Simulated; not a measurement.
Theory: DFT PBE, scalar-relativistic, plane waves, PAW. All cells share a 420 eV cutoff and Γ-centred k meshes spaced at most about 0.3 Å⁻¹ (2π included). No spin polarisation.

All energies are static (0 K, no zero-point motion).

Compare these two cells of YAl2N3, each relaxed at this level.

A.

```xyz
6
Lattice="-1.6627 1.6627 7.0201 1.6627 -1.6627 7.0201 1.6627 1.6627 -7.0201" Properties=species:S:1:pos:R:3 pbc="T T T"
Y     0.0000    0.0000    0.0000
Al    0.0000    0.0000    9.5214
Al    0.0000    0.0000    4.5188
N     1.6627    0.0000    1.4729
N     1.6627    0.0000    5.5472
N     0.0000    1.6627    3.5100
```

B.

```xyz
12
Lattice="5.0912 -2.8900 0.0000 5.0912 2.8900 0.0000 0.0000 0.0000 5.1541" Properties=species:S:1:pos:R:3 pbc="T T T"
Y     5.0912    1.1113    4.9730
Y     5.0912   -1.1113    2.3959
Al    1.7847    0.9553    5.1008
Al    8.3976    0.9553    5.1008
Al    8.3976   -0.9553    2.5237
Al    1.7847   -0.9553    2.5237
N     1.9666    0.8007    1.8317
N     8.2157    0.8007    1.8317
N     8.2157   -0.8007    4.4088
N     1.9666   -0.8007    4.4088
N     5.0912    1.2080    2.2319
N     5.0912   -1.2080    4.8089
```

Question: Which is lower in energy, and by how much?

Answer: B is lower, by 189 meV/atom. A has Y and Al ordered on zinc blende sites, space group I-4m2 (No. 119), 12.9 Å³/atom and a gap of 1.79 eV on its mesh; B has Y and Al ordered on wurtzite sites, space group Cmc2_1 (No. 36), 12.6 Å³/atom and a gap of 2.29 eV. Counting N atoms around Al and Y (those within 1.25 times the shortest such distance or 1.15 times the sum of covalent radii; a plus sign parts nearer from farther groups), A has Y 4, Al 4 and B has Y 4+1, Al 4. Origin: A, invented; B, reached from a Materials Project cell.

Kohn–Sham gaps at this level usually fall short of measured ones. Cells relaxed within their symmetry can be saddle points.
